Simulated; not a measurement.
# Ta2O5 (P1): relaxation of cell and atoms with PBEsol

Aim: the relaxation of cell and atoms of Ta2O5 with PBEsol.

All numbers are computed with an electronic-structure code; they aren't measurements. Logs are shortened: lines on timing, memory, paths and dates and some standing lists are left out, and cuts for length are marked.

## (1) Starting point

The typed cell holds 7 atoms: a = 3.401 Å, b = 3.860 Å, c = 8.212 Å, α = 90.75°, β = 94.89°, γ = 90.12°.

The cell comes from a database or a generator and needn't be the stable form of this composition.

## (2) Relaxation of cell and atoms, PBEsol

File input.yaml:

```yaml
crystal:
  lattice:
    - [3.4007806779, 0.0, 0.0]
    - [-0.0080609508, 3.8602487442, 0.0]
    - [-0.6998625593, -0.108290223, 8.1817118196]
  atoms:
    - { symbol: Ta, position: [0.511287, 0.996231, 0.538261] }
    - { symbol: Ta, position: [0.907262, 0.008562, 0.980151] }
    - { symbol: O, position: [0.580289, 0.000344, 0.773994] }
    - { symbol: O, position: [0.982889, 0.986187, 0.430121] }
    - { symbol: O, position: [0.472474, 0.00858, 0.101431] }
    - { symbol: O, position: [0.493677, 0.493482, 0.54791] }
    - { symbol: O, position: [0.992122, 0.506614, 0.958132] }
hamiltonian:
  xc: pbesol
  pseudopotentials: { kind: paw }
kpoints:
  mp_grid: { grid: [8, 7, 4] }
scf:
  occupations: { method: fermi_dirac, width: 0.05 }
output:
  forces: true
  stress: true
  eigenvalues: true
  write_density: true
  write_potential: true
  elf: true
  volumetric_format: npy
relax:
  f_tol: 0.01
  max_steps: 40
  cell: { stress_tol: 0.05 }
```

Potentials or basis: built-in PAW.

Started as:

```console
dft run input.yaml --threads 4 --pin off --max-ram 11264MiB --backend cpu --events-out ev --progress --plain --runs-dir out
```

The program printed:

```text
Warning: RAYON_NUM_THREADS=4 ignored (pool sized by the plan → 4); use --threads N
Engine: dft, aarch64-unknown-linux-gnu
Pseudopotentials: kind: paw
Pseudopotential: Ta, paw, valence charge 13, recommended cutoff 420 eV (normal), Ta.paw
Pseudopotential: O, paw, valence charge 6, recommended cutoff 420 eV (normal), O.paw
Functional definition: PBEsol
  exchange = pbesol_x
  correlation = pbesol_c
Crystal: 7 atoms, lattice volume = 107.408 Å³
Basis set: ecut = 420 eV, 2121 PW (Γ), exchange–correlation on 48×54×120 points (8 copies of the dense FFT grid, shifted against one another)
Bands: 35, of which v1, the nominal top of the filled ones, is band 28 counted from 1 (27 counted from 0)
Symmetry: 1 space group operations
Space group: P1 (ITA 1), of the structure as read, at distance tolerance 4.8e-5 Å
k-points: 114 of 224 (time reversal used)
Non-local potential: Ta, projectors of the file, l = 0: 3, l = 1: 2, l = 2: 2, l = 3: 1
Non-local potential: O, projectors of the file, l = 0: 2, l = 1: 2, l = 2: 1
PAW form: soft (Blöchl's): semilocal exchange-correlation on the pseudo side does not see the compensation charge
PAW frozen core: Ta, regenerated for the run's functional, and the local potential with it (the file was generated under x = pbe(κ = 0.804, μ = 0.2195149727645171), c = pbe(β = 0.06672455060314922))
PAW frozen core: O, regenerated for the run's functional, and the local potential with it (the file was generated under x = pbe(κ = 0.804, μ = 0.2195149727645171), c = pbe(β = 0.06672455060314922))
PAW one-centre angular grid: Ta, 590 points (default); XC on 64 Gauss nodes
PAW one-centre angular grid: O, 110 points (default); XC on 64 Gauss nodes
Initial density: superposition of atomic densities (neutral atoms: chi_scale 0, normalization atom), corrected by the library's trained network
Initial wavefunctions: pseudopotential atomic-orbital guess
Functional: x = pbesol(κ = 0.804, μ = 0.12345679012345678), c = pbesol(β = 0.046)
SCF iter   1: F=—  HF=-22423.446767 eV  |F-HF|=—  |Δ(HF+E_count)|=         —  Δρ=1.60e-2  dr2=2.49e-1  ethr=1.77e-3  ⟨swp⟩=5.9  Hψ=16788  notcnv=0
preconditioner: auto → Resta (q_TF=auto, 2.448 Å⁻¹)  ε∞=5.3  [insulator: Δε(μ)=2.335 eV  Ē_g=10.918 eV  σ=0.050 eV  W_gap=1.00  n_scr=24 (ndim 8)  ℏωp=22.7 eV  f_vac=0.164  D(μ)=0.00/eV (n_scr^D=0)  ε∞_Penn≈5.3]
SCF iter   2: F=—  HF=-22423.398463 eV  |F-HF|=—  |Δ(HF+E_count)|=   4.83e-2  Δρ=5.19e-3  dr2=2.39e-2  ethr=4.45e-4  ⟨swp⟩=2.0  Hψ=7225  notcnv=0  defer=228
SCF iter   3: F=—  HF=-22423.393940 eV  |F-HF|=—  |Δ(HF+E_count)|=   4.52e-3  Δρ=1.54e-3  dr2=3.32e-3  ethr=4.26e-5  ⟨swp⟩=2.0  Hψ=6043  notcnv=0  defer=228
SCF iter   4: F=—  HF=-22423.393921 eV  |F-HF|=—  |Δ(HF+E_count)|=   1.89e-5  Δρ=7.17e-4  dr2=6.33e-4  ethr=5.93e-6  ⟨swp⟩=2.0  Hψ=5429  notcnv=0  defer=228
SCF iter   5: F=—  HF=-22423.393857 eV  |F-HF|=—  |Δ(HF+E_count)|=   6.39e-5  Δρ=2.78e-4  dr2=1.24e-4  ethr=1.13e-6  ⟨swp⟩=2.0  Hψ=5904  notcnv=0  defer=228
SCF iter   6: F=—  HF=-22423.393888 eV  |F-HF|=—  |Δ(HF+E_count)|=   3.04e-5  Δρ=9.81e-5  dr2=1.46e-5  ethr=2.21e-7  ⟨swp⟩=2.0  Hψ=5465  notcnv=0  defer=228
SCF iter   7: F=—  HF=-22423.393824 eV  |F-HF|=—  |Δ(HF+E_count)|=   6.34e-5  Δρ=6.35e-5  dr2=4.71e-6  ethr=2.60e-8  ⟨swp⟩=2.0  Hψ=6147  notcnv=0  defer=228
SCF iter   8: F=—  HF=-22423.393825 eV  |F-HF|=—  |Δ(HF+E_count)|=   1.15e-6  Δρ=2.75e-5  dr2=8.53e-7  ethr=8.41e-9  ⟨swp⟩=2.0  Hψ=5648  notcnv=0  defer=228
SCF iter   9: F=-22423.393826 eV  HF=-22423.393826 eV  |F-HF|=1.38e-7  |Δ(HF+E_count)|=   6.18e-7  Δρ=6.79e-6  dr2=7.44e-8  ethr=1.79e-10  ⟨swp⟩=12.3  Hψ=29153  notcnv=0
SCF 1 converged in 9 iterations: F = -22423.393826 eV  dr2 = 7.44e-8
relax step   1: F+E_penalty+E_count = -22423.39382617 eV  Δ(F+E_penalty+E_count) = +0.000e0 eV  max|allowed force component| = 4.192e-1 eV/Å  Δτ_max = 0.0000 Å  P = -5.317 GPa  Ω = 107.408 Å³  (9 SCF iters, dr2 threshold 1.00e-7 eV, accepted)
Crystal: 7 atoms, lattice volume = 102.629 Å³
Basis set: ecut = 420 eV, 2005 PW (Γ), exchange–correlation on 48×54×120 points (8 copies of the dense FFT grid, shifted against one another)
Initial density: handed on by an earlier stage of this run
Initial wavefunctions: those handed on with the density
iter 1 solved again at ethr=1.42e-4 eV; its pass at ethr=3.10e-3 eV (dr2=7.94e-2 eV) is discarded
SCF iter   1: F=—  HF=-22423.490451 eV  |F-HF|=—  |Δ(HF+E_count)|=         —  Δρ=1.24e-2  dr2=8.02e-2  ethr=1.42e-4  ⟨swp⟩=1.2  Hψ=22392  notcnv=0
preconditioner: auto → Resta (q_TF=auto, 2.466 Å⁻¹)  ε∞=5.2  [insulator: Δε(μ)=2.621 eV  Ē_g=11.309 eV  σ=0.050 eV  W_gap=1.00  n_scr=24 (ndim 8)  ℏωp=23.2 eV  f_vac=0.137  D(μ)=0.00/eV (n_scr^D=0)  ε∞_Penn≈5.2]
SCF iter   2: F=—  HF=-22423.476386 eV  |F-HF|=—  |Δ(HF+E_count)|=   1.41e-2  Δρ=6.23e-3  dr2=2.02e-2  ethr=1.42e-4  ⟨swp⟩=2.2  Hψ=6443  notcnv=0
[... 321 lines left out ...]
SCF iter   2: F=—  HF=-22424.565649 eV  |F-HF|=—  |Δ(HF+E_count)|=   2.94e-4  Δρ=2.47e-5  dr2=4.27e-8  ethr=2.61e-10  ⟨swp⟩=3.1  Hψ=8190  notcnv=0
SCF iter   3: F=—  HF=-22424.565661 eV  |F-HF|=—  |Δ(HF+E_count)|=   1.26e-5  Δρ=7.90e-6  dr2=1.40e-8  ethr=7.63e-11  ⟨swp⟩=2.0  Hψ=5962  notcnv=0
SCF iter   4: F=—  HF=-22424.565662 eV  |F-HF|=—  |Δ(HF+E_count)|=   1.07e-6  Δρ=1.27e-6  dr2=4.44e-10  ethr=2.49e-11  ⟨swp⟩=2.0  Hψ=5943  notcnv=0
SCF iter   5: F=—  HF=-22424.565662 eV  |F-HF|=—  |Δ(HF+E_count)|=   1.74e-8  Δρ=4.58e-7  dr2=1.27e-10  ethr=1.00e-12  ⟨swp⟩=7.9  Hψ=21542  notcnv=0
SCF iter   6: F=—  HF=-22424.565662 eV  |F-HF|=—  |Δ(HF+E_count)|=  3.86e-10  Δρ=2.84e-7  dr2=7.12e-11  ethr=1.00e-12  ⟨swp⟩=7.0  Hψ=18989  notcnv=0
SCF iter   7: F=-22424.565662 eV  HF=-22424.565662 eV  |F-HF|=0.00e0  |Δ(HF+E_count)|=  4.73e-11  Δρ=8.07e-8  dr2=3.42e-12  ethr=1.00e-12  ⟨swp⟩=6.4  Hψ=18151  notcnv=0
SCF 26 converged in 7 iterations: F = -22424.565662 eV  dr2 = 3.42e-12
relax step  26: F+E_penalty+E_count = -22424.56566238 eV  Δ(F+E_penalty+E_count) = -3.580e-4 eV  max|allowed force component| = 2.124e-3 eV/Å  Δτ_max = 0.0000 Å  P = -0.012 GPa  Ω = 96.477 Å³  stress off target by 3.83e-2 GPa  SCF on the basis re-selected at this cell (its energy is not comparable with the rows above)  (7 SCF iters)
basis re-selected at this cell: Δ(F+E_penalty+E_count) = -3.580e-4 eV, ΔP = +0.002 GPa vs the last step (what re-selecting the basis moved, of the pressure what is left beyond the Pulay correction that the steps carried, after the strain that the cell walked since its last selection, with what the two solves' SCF thresholds leave and, on support functions, any second-order correction that the steps lacked; it is no measure of the basis error at this ecutwfc). This SCF's stress stands 3.83e-2 GPa from its target on what of the cell is left free (relax.cell.stress_tol is 5.00e-2 GPa) and its largest allowed force component is 2.12e-3 eV/Å (relax.f_tol is 1.00e-2 eV/Å): within both
SCF converged after 7 iterations
Free energy (F): -22424.565662 eV
Harris-Foulkes:  -22424.565662 eV  (|F-HF|=0.00e0)
Internal energy: -22424.565662 eV  (E = F + TS)
E sigma→0 (E₀):  -22424.565662 eV
Fermi energy:    8.132192 eV
--- Per-component energies (eV) ---
  E_band       = -550.321876
  E_kinetic    = 1598.370146
  E_local      = -4422.760162  (includes V_loc(G=0)·N_el)
  E_nonlocal   = 275.975128
  E_hartree    = 1638.837316
  E_xc         = -794.059111
  E_vxc        = -869.373924  (∫ρ·V_xc dr)
  E_paw        = -17308.036088  (= ΣΔE_a)
  E_vpaw       = -410.220188  (= ΣTr[D̂ρ^β])
  E_aug_tail   = 0.012455  (compensation charges beyond the density's cutoff)
  E_ewald      = -3413.509078
  E_core_change = 0.603732  (= ΣΔE_core)
  E_smearing   = -0.000000  (= −TS)
  E_closure    = 0.000000  (closes the sum)
  Σ components = -22424.565662   (vs F -22424.565662, Δ=0.00e0)
--- Forces (eV/Å), atoms counted from 1 ---
  atom   1  Ta     0.00025484    -0.00083858     0.00063611
  atom   2  Ta     0.00025054     0.00072608    -0.00018424
  atom   3  O     -0.00009095     0.00002839    -0.00017790
  atom   4  O      0.00100161    -0.00029177     0.00212486
  atom   5  O     -0.00119525     0.00031549    -0.00206328
  atom   6  O      0.00065494     0.00097354    -0.00012317
  atom   7  O     -0.00087754    -0.00091315    -0.00020974
  max |Σ_I F_I| component: 2.65e-6 eV/Å
--- Stress (GPa, compression-positive) ---
       -0.022432      -0.003377      -0.025250
       -0.003377      -0.019543      -0.002308
       -0.025250      -0.002308       0.005051
  P = ⅓ Tr σ = -0.0123 GPa (-0.123 kbar)
--- Band table (eV; the first three rows and the last of 114) ---
  k-point 0: bands = ["-60.6442", "-60.6352", "-27.4667", "-27.2824", "-27.2176", "-27.2086", "-27.1102", "-27.0895", "-11.4278", "-10.6212", "-9.9287", "-9.8500", "-9.8360", "1.9243", "1.9445", "1.9989", "3.7054", "3.8528", "4.4202", "4.5879", "4.8909", "5.2211", "5.4466", "5.8882", "6.0723", "6.1777", "6.3221", "6.4011", "9.3225", "9.6646", "9.9041", "11.3663", "11.4429", "12.3114", "12.8850"]
  k-point 1: bands = ["-60.6440", "-60.6354", "-27.4359", "-27.2841", "-27.2414", "-27.2158", "-27.1086", "-27.0909", "-11.3457", "-10.6266", "-10.0367", "-9.9082", "-9.7516", "1.2329", "1.9034", "2.8585", "3.7659", "4.0876", "4.3326", "4.3994", "4.7951", "5.2655", "5.5716", "5.9488", "6.0667", "6.0760", "6.2695", "6.3201", "9.2703", "9.7246", "9.8559", "11.2899", "11.5739", "12.7741", "12.8149"]
  k-point 2: bands = ["-60.6438", "-60.6356", "-27.3874", "-27.2920", "-27.2857", "-27.2141", "-27.1067", "-27.0927", "-11.2494", "-10.6346", "-10.1557", "-9.9057", "-9.7284", "0.9835", "1.8202", "3.4472", "3.8305", "4.0774", "4.2813", "4.4877", "4.5237", "5.3110", "5.7591", "5.8898", "6.0568", "6.0816", "6.1695", "6.2312", "9.2265", "9.7777", "9.8138", "11.2061", "11.7019", "12.7518", "12.8372"]
  k-point 113: bands = ["-60.6383", "-60.6379", "-27.4540", "-27.4213", "-27.2804", "-27.2284", "-27.2092", "-27.2055", "-10.3044", "-9.9384", "-9.6130", "-8.5028", "-8.4894", "1.1061", "1.2063", "1.5646", "1.5750", "1.9092", "2.0176", "2.1601", "2.9017", "3.1926", "4.2219", "4.5521", "4.6954", "6.3655", "6.8531", "6.9311", "10.3631", "11.9567", "12.4762", "13.0150", "13.4706", "13.5642", "14.0916"]
--- Relaxed structure (23 steps of the walk, 21 accepted, 3 SCFs on fresh bases) ---
  F+E_penalty+E_count = -22424.56566238 eV   max|allowed force component| = 2.124e-3 eV/Å   (the final SCF, on the basis selected at the relaxed cell)
  cell:  # Å, volume = 96.4766 Å³
    - [3.8288572342339924, 0.004916448505942491, -0.271310059715802]
    - [-0.0034949374099993956, 3.869905394056898, 0.02096958254640182]
    - [-1.440841798662925, -0.06649167780554356, 6.61281228004049]
  atoms:
    - { symbol: Ta, position: [0.559021170047145, 0.979004678954071, 0.4690531631185876] }
    - { symbol: Ta, position: [0.8523670256720373, 0.02099823670448934, 1.0537897393431035] }
    - { symbol: O, position: [0.7056787293317742, -6.14282306937719e-7, 0.7614267356349035] }
    - { symbol: O, position: [1.0199638525143144, 0.9988016077646508, 0.39104940387057485] }
    - { symbol: O, position: [0.3914644071239315, 0.001196481972498521, 0.1318028807480904] }
    - { symbol: O, position: [0.5547774807609995, 0.49373544826791665, 0.462704479947221] }
    - { symbol: O, position: [0.856727334549797, 0.5062641606186808, 1.0601735973375177] }
```

Wall time 5.6 min (4 threads of Arm Neoverse V2, shared host); peak memory 0.65 GiB.

Results:

* Free energy: -22424.5657 eV
* Relaxed volume: 13.78 Å³/atom
* Relaxed cell: a = 3.838 Å, b = 3.870 Å, c = 6.768 Å, α = 90.25°, β = 106.34°, γ = 90.00°
* Space group after relaxing (to 0.05 Å): C2/m (No. 12)
* Energy gained by relaxing: 167.4 meV/atom
* Ionic steps: 24
* Pressure after relaxing: 0.0 GPa
* Band gap on the k mesh: 2.28 eV, indirect (least direct gap 2.92 eV)

Forces on the atoms (eV/Å):
```
Ta   0.000 -0.001  0.001
Ta   0.000  0.001  0.000
O    0.000  0.000  0.000
O    0.001  0.000  0.002
O   -0.001  0.000 -0.002
O    0.001  0.001  0.000
O   -0.001 -0.001  0.000
```

Step by step:
```
step  energy change (eV)  largest force (eV/Å)  volume (Å³)
   1              0.0000                0.4311       107.41
   2             -0.0799                0.1382       102.63
   3             -0.0881                0.0894       102.48
   4             -0.1539                0.2309       100.05
   5             -0.3505                0.9103        96.99
   6             -0.7208                1.5557        94.12
   7             -0.9138                1.0835        94.30
   8             -1.0100                0.5714        94.01
   9             -1.0679                0.1329        95.65
  10             -1.0772                0.0256        95.85
  11             -1.0775                0.0061        95.89
  12             -1.1557                0.0105        95.89
  13             -1.1663                0.0556        96.35
  14             -1.1668                0.0520        96.32
  15             -1.1667                0.0129        96.36
  16             -1.1668                0.0130        96.36
  17             -1.1671                0.0185        96.36
  18             -1.1670                0.0133        96.39
  19             -1.1673                0.0170        96.38
  20             -1.1675                0.0312        96.42
  21             -1.1676                0.0012        96.43
  22             -1.1714                0.0014        96.43
  23             -1.1715                0.0023        96.48
  24             -1.1718                0.0024        96.48
```

Final structure:
```
CELL_PARAMETERS angstrom
3.82886 0.00492 -0.27131
-0.00349 3.86991 0.02097
-1.44084 -0.06649 6.61281
ATOMIC_POSITIONS crystal
Ta 0.55902 0.97900 0.46905
Ta 0.85237 0.02100 0.05379
O 0.70568 0.00000 0.76143
O 0.01996 0.99880 0.39105
O 0.39146 0.00120 0.13180
O 0.55478 0.49374 0.46270
O 0.85673 0.50626 0.06017
```

Levels at points of the mesh, in eV from the valence-band top:
```csv
k point,band 24,band 25,band 26,band 27,band 28,band 29,band 30,band 31,band 32,band 33
"(0.00, 0.00, 0.00)",-1.06,-0.87,-0.77,-0.62,-0.54,2.38,2.72,2.96,4.42,4.50
"(0.00, 0.00, -0.50)",-1.05,-0.89,-0.86,-0.77,-0.71,2.28,2.83,2.87,4.26,4.76
"(-0.50, 0.00, 0.00)",-1.47,-1.10,-1.06,-0.91,-0.71,2.65,3.24,4.12,4.76,4.88
"(-0.50, 0.00, -0.50)",-1.47,-1.11,-1.04,-0.91,-0.71,2.65,3.23,4.10,4.76,4.89
```

Caveat: odd divisions of the mesh miss points on the zone boundary, where band edges often lie, so the gap on the mesh can be too wide; the plane-wave basis is chosen anew once the cell has moved, so the energies of steps on either side of that aren't comparable; the pressure holds a Pulay correction of +0.7 GPa for the finite cutoff; spin-orbit coupling is left out, which moves the levels of the heavy elements; the PAW data sets come from PBE, with cores solved anew for the run's functional, which leaves a small shift of forces and pressure.
